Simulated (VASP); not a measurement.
# Sc2Al (P6_3/mmc) in VASP: a series of runs, part 2 of 2

VASP 6.6.1. The steps go on from the part before.

## 3. Single point, RPBE

The input, run.py:

```python
from ase.calculators.vasp import Vasp
from ase.dft.bandgap import bandgap
from ase.io import read

atoms = read('Sc2Al.cif', primitive_cell=True, subtrans_included=False)
calc = Vasp(
    directory='calc',
    xc='rpbe',
    pp='PBE',
    setups='minimal',
    prec='Accurate',
    encut=500,
    ediff=1e-06,
    ismear=0,
    sigma=0.05,
    lreal=False,
    lasph=True,
    nelm=100,
    algo='Normal',
    isif=2,
    lwave=False,
    lcharg=True,
    lelf=True,
    lvhar=True,
    kpts=[6, 6, 5],
    gamma=True,
)
atoms.calc = calc

print('energy (eV):', atoms.get_potential_energy())
print('free energy (eV):', atoms.get_potential_energy(force_consistent=True))
print('forces (eV/A):')
print(atoms.get_forces())
print('stress (eV/A^3, Voigt):', atoms.get_stress())
print('Fermi level (eV):', calc.get_fermi_level())
gap, top, bottom = bandgap(calc)
print('band gap (eV):', gap, 'from (spin, k, band)', top, 'to', bottom)
```

The input, Sc2Al.cif:

```cif
data_Sc2Al
_cell_length_a 4.89261140
_cell_length_b 4.89261140
_cell_length_c 6.16142057
_cell_angle_alpha 90.00000000
_cell_angle_beta 90.00000000
_cell_angle_gamma 120.00000000
_space_group_name_H-M_alt 'P6_3/mmc'
_space_group_name_Hall '-P 6c 2c'
_space_group_IT_number 194
loop_
_space_group_symop_operation_xyz
'x,y,z'
'-x,-y,-z'
'x-y,x,z+1/2'
'-x+y,-x,-z+1/2'
'-y,x-y,z'
'y,-x+y,-z'
'-x,-y,z+1/2'
'x,y,-z+1/2'
'-x+y,-x,z'
'x-y,x,-z'
'y,-x+y,z+1/2'
'-y,x-y,-z+1/2'
'-y,-x,-z+1/2'
'y,x,z+1/2'
'-x,-x+y,-z'
'x,x-y,z'
'-x+y,y,-z+1/2'
'x-y,-y,z+1/2'
'y,x,-z'
'-y,-x,z'
'x,x-y,-z+1/2'
'-x,-x+y,z+1/2'
'x-y,-y,-z'
'-x+y,y,z'
loop_
_atom_site_label
_atom_site_type_symbol
_atom_site_symmetry_multiplicity
_atom_site_Wyckoff_symbol
_atom_site_fract_x
_atom_site_fract_y
_atom_site_fract_z
_atom_site_occupancy
Sc1 Sc 2 d 0.6666666667 0.3333333333 0.2500000000 1
Sc2 Sc 2 a 0.0000000000 0.0000000000 0.5000000000 1
Al1 Al 2 c 0.6666666667 0.3333333333 0.7500000000 1
```

Potentials or basis: VASP PAW PBE potentials, release 64 (Sc_sv, Al).

On the command line:

```bash
> python run.py
```

Standard output:

```text
energy (eV): -32.79294735
free energy (eV): -32.79789145
forces (eV/A):
[[-0. -0.  0.]
 [-0.  0.  0.]
 [ 0.  0.  0.]
 [ 0.  0.  0.]
 [-0. -0.  0.]
 [ 0.  0.  0.]]
stress (eV/A^3, Voigt): [-0.015183   -0.015183   -0.01312564 -0.         -0.         -0.        ]
Fermi level (eV): 4.95226945
band gap (eV): 0.0 from (spin, k, band) (None, None, None) to (None, None, None)
```

OUTCAR:

```text
ENCUT = 500.000000
   EDIFF = 1.00e-06
   GGA = RP
   PREC = Accurate
   ISIF = 2
   ISMEAR = 0
   NELM = 100
   LASPH = .TRUE.
   LREAL = .FALSE.

 ion  position               nearest neighbor table
   1  0.667  0.333  0.250-   6 2.82   6 2.82   6 2.82   5 3.08   5 3.08   3 3.22   4 3.22   3 3.22
                             4 3.22   3 3.22   4 3.22
   2  0.333  0.667  0.750-   5 2.82   5 2.82   5 2.82   6 3.08   6 3.08   3 3.22   4 3.22   4 3.22
                             3 3.22   4 3.22   3 3.22
   3  0.000  0.000  0.500-   4 3.08   4 3.08   1 3.22   5 3.22   6 3.22   2 3.22   2 3.22   6 3.22
                             1 3.22   5 3.22   1 3.22   5 3.22   2 3.22   6 3.22
   4  0.000  0.000  0.000-   3 3.08   3 3.08   1 3.22   5 3.22   6 3.22   2 3.22   2 3.22   6 3.22
                             1 3.22   5 3.22   1 3.22   5 3.22   2 3.22   6 3.22
   5  0.667  0.333  0.750-   2 2.82   2 2.82   2 2.82   1 3.08   1 3.08   3 3.22   4 3.22   3 3.22
                             4 3.22   3 3.22   4 3.22
   6  0.333  0.667  0.250-   1 2.82   1 2.82   1 2.82   2 3.08   2 3.08   3 3.22   4 3.22   4 3.22
                             3 3.22   4 3.22   3 3.22

  LATTYP: Found a hexagonal cell.
 ALAT       =     4.8926114000
 C/A-ratio  =     1.2593316874

  Lattice vectors:

 A1 = (   4.8926114000,   0.0000000000,   0.0000000000)
 A2 = (  -2.4463057000,   4.2371257632,   0.0000000000)
 A3 = (   0.0000000000,   0.0000000000,   6.1614205700)

Analysis of symmetry for initial positions (statically):
=====================================================================
 Subroutine PRICEL returns:
 Original cell was already a primitive cell.

 Routine SETGRP: Setting up the symmetry group for a
 hexagonal supercell.

 Subroutine GETGRP returns: Found 24 space group operations
 (whereof 12 operations were pure point group operations)
 out of a pool of 24 trial point group operations.

The static configuration has the point symmetry D_3d.
 The point group associated with its full space group is D_6h.

Analysis of symmetry for dynamics (positions and initial velocities):
=====================================================================
 Subroutine PRICEL returns:
 Original cell was already a primitive cell.

 Routine SETGRP: Setting up the symmetry group for a
 hexagonal supercell.

 Subroutine GETGRP returns: Found 24 space group operations
 (whereof 12 operations were pure point group operations)
 out of a pool of 24 trial point group operations.

The dynamic configuration has the point symmetry D_3d.
[... 107 lines left out ...]
   NSW    =      0    number of steps for IOM
   IBRION =     -1    ionic relax: 0-MD 1-quasi-New 2-CG
   NFREE  =      0    steps in history (QN), initial steepest desc. (CG)
   ISIF   =      2    stress and relaxation
   ISYM   =      2    0-nonsym 1-usesym 2-fastsym
   POTIM  = 0.5000    time-step for ionic-motion
   TEBEG  =    0.0;   TEEND  =   0.0 temperature during run
   PSTRESS=    0.0 pullay stress
   NELECT =      50.0000    total number of electrons
   NUPDOWN=      -1.0000    fix difference up-down
   EMIN   =  10.00;   EMAX   =-10.00  energy-range for DOS
   EFERMI =   0.00;   METHOD = LEGACY
   ISMEAR =     0;   SIGMA  =   0.05  broadening in eV -4-tet -1-fermi 0-gaus
   EFERMI_NEDOS =   21; number of points for ismear=-14 and -15
   IALGO  =     38    algorithm
   IMIX   =      4    mixing-type and parameters
     AMIX     =   0.40;   BMIX     =  1.00
     AMIX_MAG =   1.60;   BMIX_MAG =  1.00
  volume/ion in A,a.u.               =      21.29       143.66
  Fermi-wavevector in a.u.,A,eV,Ry     =   1.197569  2.263077 19.513086  1.434171
  Thomas-Fermi vector in A             =   2.333480
   LORBIT       =      0    0 simple, 1 ext, 2 COOP (PROOUT), +10 PAW based schemes
   GGA     = RP    functional components
   LHFCALC =     F    Hartree Fock is set to
   AEXX    =    0.0000 exact exchange contribution
   IVDW    =     0    specifies the selected vdW correction
   LEPSILON=     F    determine dielectric tensor
   LRPA    =     F    only Hartree local field effects (RPA)
 non-spin polarized calculation
 Gauss-broadening in eV      SIGMA  =   0.05
  energy-cutoff  :      500.00
  volume of cell :      127.73
 maximum number of plane-waves:      3267
 NGX is ok and might be reduce to    36
   NGX = 17   NGY = 17   NGZ = 23

 number of electron      50.0000002 magnetization

 Free energy of the ion-electron system (eV)
  ---------------------------------------------------
  ext. energy  EPLUGINS =         0.00000000
  ---------------------------------------------------
  free energy    TOTEN  =       -32.79789145 eV

  energy without entropy =      -32.78800325  energy(sigma->0) =      -32.79294735

 E-fermi :   4.9523     XC(G=0):  -9.9785

 val. band max:        4.9455389515   @ k =   0.0000   0.0000   0.2000
 cond. band min:       4.9618110836   @ k =   0.1667   0.0000   0.4000
 fundamental gap:      0.0162721321
 Fermi energy:         4.9522694503

 k-point     1 :       0.0000    0.0000    0.0000
  band No.  band energies     occupation
      1     -44.7277      2.00000
      2     -44.6742      2.00000
      3     -44.6431      2.00000
      4     -44.6304      2.00000
      5     -23.4150      2.00000
      6     -23.3837      2.00000
[... 682 lines left out ...]
     29       6.1147      0.00000
     30       6.1157      0.00000

------------------------ aborting loop because EDIFF is reached ----------------------------------------

  FORCE on cell =-STRESS in cart. coord.  units (eV):
  Direction    XX          YY          ZZ          XY          YZ          ZX
  --------------------------------------------------------------------------------------
  -------------------------------------------------------------------------------------
  Total        1.9393242      1.9393242      1.6765371      0.0000000      0.0000000      0.0000000
  in kB       24.3258525     24.3258525     21.0295901      0.0000000      0.0000000      0.0000000
  external PRESSURE =      23.2270983 kB  Pullay stress =       0.0000000 kB

 VOLUME and BASIS-vectors are now :
 -----------------------------------------------------------------------------
  energy-cutoff  :      500.00
  volume of cell :      127.73
      direct lattice vectors                 reciprocal lattice vectors
     4.892611400  0.000000000  0.000000000     0.204389827  0.118004522  0.000000000
    -2.446305700  4.237125763  0.000000000     0.000000000  0.236009044  0.000000000
     0.000000000  0.000000000  6.161420570     0.000000000  0.000000000  0.162300234

 POSITION                                       TOTAL-FORCE (eV/Angst)
 -----------------------------------------------------------------------------------
      2.44631      1.41238      1.54036        -0.000000     -0.000000      0.000000
     -0.00000      2.82475      4.62107        -0.000000      0.000000      0.000000
      0.00000      0.00000      3.08071         0.000000      0.000000      0.000000
      0.00000      0.00000      0.00000         0.000000      0.000000      0.000000
      2.44631      1.41238      4.62107        -0.000000     -0.000000      0.000000
     -0.00000      2.82475      1.54036         0.000000      0.000000      0.000000
 -----------------------------------------------------------------------------------
    total drift:                                0.000000     -0.000000      0.000000

  FREE ENERGIE OF THE ION-ELECTRON SYSTEM (eV)
  ---------------------------------------------------
  free  energy   TOTEN  =       -32.7978914505 eV

  energy  without entropy=      -32.7880032541  energy(sigma->0) =      -32.79294735
```

INCAR:

```text
ENCUT = 500.000000
SIGMA = 0.050000
EDIFF = 1.00e-06
ALGO = Normal
GGA = RP
PREC = Accurate
ISIF = 2
ISMEAR = 0
NELM = 100
LASPH = .TRUE.
LCHARG = .TRUE.
LELF = .TRUE.
LVHAR = .TRUE.
LWAVE = .FALSE.
LREAL = .FALSE.
```

Wall time 3.1 min (1 thread of AMD EPYC 7R43 (Zen 3), shared host); peak memory 0.22 GiB.

Results:

* Free energy: -32.7979 eV
* Pressure: 2.3 GPa
* Band gap on the k mesh: none (metal or under the smearing width)

Stress tensor (GPa, compression positive):
```
2.43 0.00 0.00
0.00 2.43 0.00
0.00 0.00 2.10
```

Levels at points of the mesh, in eV from the Fermi level:
| k point | band 21 | band 22 | band 23 | band 24 | band 25 | band 26 | band 27 | band 28 | band 29 | band 30 |
| --- | --- | --- | --- | --- | --- | --- | --- | --- | --- | --- |
| (0.00, 0.00, 0.00) | -1.80 | -0.67 | -0.67 | -0.65 | -0.36 | -0.36 | -0.05 | -0.05 | 1.85 | 2.00 |
| (0.50, 0.00, 0.00) | -1.28 | -1.11 | -1.09 | -0.89 | -0.68 | 0.23 | 0.39 | 0.85 | 1.11 | 1.26 |

Caveat: the PAW data sets were made with another functional, which shifts forces and pressure a little.

## 4. Single point, RPBE+D4 (volume scaled by 0.8)

The input, INCAR:

```
SYSTEM = Sc2Al
PREC     = Accurate       ! precision mode
ENCUT    = 500            ! plane-wave cutoff, eV
EDIFF    = 1E-6           ! SCF threshold, eV
ISMEAR   = -1             ! smearing method
SIGMA    = 0.1            ! smearing width, eV
LREAL    = .False.        ! projectors in reciprocal space
LASPH    = .True.         ! aspherical terms in the spheres
NELM     = 60             ! most SCF steps
ALGO     = Normal         ! electronic algorithm
ISIF     = 2              ! what is computed and relaxed
LWAVE    = .False.        ! write WAVECAR
LCHARG   = .False.        ! write CHGCAR
GGA      = RP             ! functional
IVDW     = 13             ! dispersion correction
```

The input, KPOINTS:

```
Automatic mesh
0
Gamma
  6 6 5
  0 0 0
```

The input, POSCAR:

```
Sc2Al
1.0
    4.5418980888      0.0000000000      0.0000000000
   -2.2709490443      3.9333991263      0.0000000000
    0.0000000000      0.0000000000      5.7197561834
Sc Al
4 2
Direct
    0.6666666667      0.3333333333      0.2500000000
    0.3333333333      0.6666666667      0.7500000000
    0.0000000000      0.0000000000      0.5000000000
    0.0000000000      0.0000000000      0.0000000000
    0.6666666667      0.3333333333      0.7500000000
    0.3333333333      0.6666666667      0.2500000000
```

On the command line:

```bash
> cat potpaw_PBE.64/Sc_sv/POTCAR potpaw_PBE.64/Al/POTCAR > POTCAR
> mpirun -np 1 vasp_std > vasp.out
```

Wall time 90 s (1 thread of AMD EPYC 7R43 (Zen 3), shared host); peak memory 0.2 GiB.

It converged, with:

```
Free energy                : -34.8248 eV
Pressure                   : 20.9 GPa
Band gap on the k mesh     : none (metal or under the smearing width)
Dispersion energy per atom : -0.660 eV
```

Stress tensor (GPa, compression positive):
```
21.99  0.00  0.00
 0.00 21.99  0.00
 0.00  0.00 18.69
```

Levels at points of the mesh, in eV from the Fermi level:
```
           k point  band 22  band 23  band 24  band 25  band 26  band 27  band 28  band 29
(0.00, 0.00, 0.00)    -0.86    -0.68    -0.68    -0.65    -0.65     0.02     0.02     2.59
(0.50, 0.00, 0.00)    -1.21    -0.85    -0.73    -0.62     0.20     0.42     0.97     1.53
```

Caveat: the PAW data sets were made with another functional, which shifts forces and pressure a little; pairwise dispersion overbinds metals, which lowers pressure and volume.

## 5. Summary

| level | cell | smearing | further INCAR settings | gap on the mesh (eV) | pressure (GPa) |
| --- | --- | --- | --- | --- | --- |
| RPBE | as given | gaussian 0.05 eV | ALGO = Normal; EDIFF = 1e-06 | none | 2.3 |
| RPBE | as given | gaussian 0.05 eV | ALGO = Normal; EDIFF = 1.00e-06 | none | 2.3 |
| RPBE+D4 | volume scaled by 0.8 | fermi-dirac 0.1 eV | ALGO = Normal; EDIFF = 1e-06 | none | 20.9 |

Alike in all rows: task single point; potentials or basis VASP PAW PBE potentials, release 64 (Sc_sv, Al); no spin polarisation; k mesh 6 × 6 × 5; cutoff (eV) 500.

Caveats: the PAW data sets were made with another functional, which shifts forces and pressure a little; pairwise dispersion overbinds metals, which lowers pressure and volume (some runs).

Absolute energies hang on the potentials; compare differences alone.
